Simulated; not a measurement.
# Ga2AsP: convergence and cost

An exercise on one series of results from a longer session: the logs are not shown, and one member is left open.

Method: DFT PBEsol, scalar-relativistic, plane waves, PAW.

1 further run of the same task is left out (set aside as unsound or not needed). Runs told in other sessions of the task aren't counted.

### The starting structure

Symmetry: R3m, No. 160, trigonal system. Conventional cell: a = 3.930 Å, b = 3.930 Å, c = 19.252 Å, α = 90.00°, β = 90.00°, γ = 120.00°. Ga (site symmetry 3m) is surrounded by 3 P at 2.39 Å and 1 As at 2.45 Å. Ga (site symmetry 3m) has 1 P at 2.36 Å and 3 As at 2.42 Å in its first shell of neighbours. P (site symmetry 3m) has 4 Ga at 2.36 to 2.39 Å in its first shell of neighbours. As (site symmetry 3m) is surrounded by 4 Ga at 2.42 to 2.45 Å.

Structure file:

```cif
data_structure
_symmetry_space_group_name_H-M 'R3m:H'
_symmetry_Int_Tables_number 160
_cell_length_a 3.9302
_cell_length_b 3.9302
_cell_length_c 19.2518
_cell_angle_alpha 90.000
_cell_angle_beta 90.000
_cell_angle_gamma 120.000
_cell_volume 257.53
loop_
_atom_site_label
_atom_site_type_symbol
_atom_site_symmetry_multiplicity
_atom_site_Wyckoff_symbol
_atom_site_fract_x
_atom_site_fract_y
_atom_site_fract_z
_atom_site_occupancy
Ga1 Ga 3 a 0.00000 0.00000 0.00244 1
Ga2 Ga 3 a 0.33333 0.66667 0.16418 1
P1 P 3 a 0.33333 0.66667 0.04165 1
As1 As 3 a 0.66667 0.33333 0.20840 1
```

The structure comes from the Materials Project (structure only); it is used as listed.

### The base run, which the others are set against

The input, input.yaml:

```yaml
crystal:
  lattice:
    - [1.965109438, 1.134556463, 6.4172648725]
    - [-1.965109438, 1.134556463, 6.4172648725]
    - [0.0, -2.2691129261, 6.4172648725]
  atoms:
    - { symbol: Ga, position: [0.9975557, 0.9975557, 0.9975557] }
    - { symbol: Ga, position: [0.50249104, 0.50249104, 0.50249104] }
    - { symbol: P, position: [0.62501978, 0.62501978, 0.62501978] }
    - { symbol: As, position: [0.12493347, 0.12493347, 0.12493347] }
basis:
  ecutwfc: 420
kpoints:
  mp_grid: { grid: [12, 12, 12] }
hamiltonian:
  xc: pbesol
scf:
  occupations: { method: gaussian, width: 0.02 }
output:
  forces: true
  stress: true
  eigenvalues: true
  populations: true
```

It was run beforehand and gave: -3260.2195 eV/atom at zero smearing, pressure -0.40 GPa, largest force 0.025 eV/Å, gap on the mesh 0.93 eV, in 8 SCF cycles and 1.7 min.

Set-up of the first run:

The input, input.yaml:

```yaml
crystal:
  lattice:
    - [1.965109438, 1.134556463, 6.4172648725]
    - [-1.965109438, 1.134556463, 6.4172648725]
    - [0.0, -2.2691129261, 6.4172648725]
  atoms:
    - { symbol: Ga, position: [0.9975557, 0.9975557, 0.9975557] }
    - { symbol: Ga, position: [0.50249104, 0.50249104, 0.50249104] }
    - { symbol: P, position: [0.62501978, 0.62501978, 0.62501978] }
    - { symbol: As, position: [0.12493347, 0.12493347, 0.12493347] }
basis:
  ecutwfc: 420
kpoints:
  mp_grid: { grid: [1, 1, 1] }
hamiltonian:
  xc: pbesol
scf:
  occupations: { method: gaussian, width: 0.02 }
output:
  forces: true
  stress: true
  eigenvalues: true
```

The run is started by

```bash
dft run input.yaml --threads 1 --pin off --max-ram 2560MiB --backend cpu --events-out ev --progress --plain --runs-dir out
```

Steps of the session up to this table: K-point mesh set to 1×1×1; K-point mesh: 3×3×3; K-point mesh: 6×6×6; K-point mesh: 18×18×18.

One of the session's tables, all rows but one given; the rest of the session is left out.

| mesh | ΔE (meV/atom) | pressure (GPa) | largest change of a force component (eV/Å) | gap on the mesh (eV) |
| --- | --- | --- | --- | --- |
| 1×1×1 | 4949 | 25.98 | 1.537 | 0.628 |
| 3×3×3 | 145 | 0.27 | 0.061 | 0.903 |
| 6×6×6 | ? | ? | ? | ? |
| 12×12×12 | 0.06 | -0.40 | 0.000 | 0.928 |
| 18×18×18 | 0.00 | -0.40 | 0.000 | 0.928 |

**Question.** Estimate the row for 6×6×6.

**Answer.** ΔE (meV/atom): 5.54; pressure (GPa): -0.41; largest change of a force component (eV/Å): 0.005; gap on the mesh (eV): 0.925. In the column «ΔE (meV/atom)» it lies between 12×12×12 (0.06) and 3×3×3 (145).

Time and hardware: 6 of the runs behind this (PBEsol single point; inputs of 4 atoms) needed 3.3 s to 4.6 min of wall time each (median 14 s), on one thread of Intel Xeon Platinum 8488C (Sapphire Rapids) or Intel Xeon at 2.5 GHz (Skylake/Cascade Lake). The hosts were shared, so the times are rough. The program was a development build.
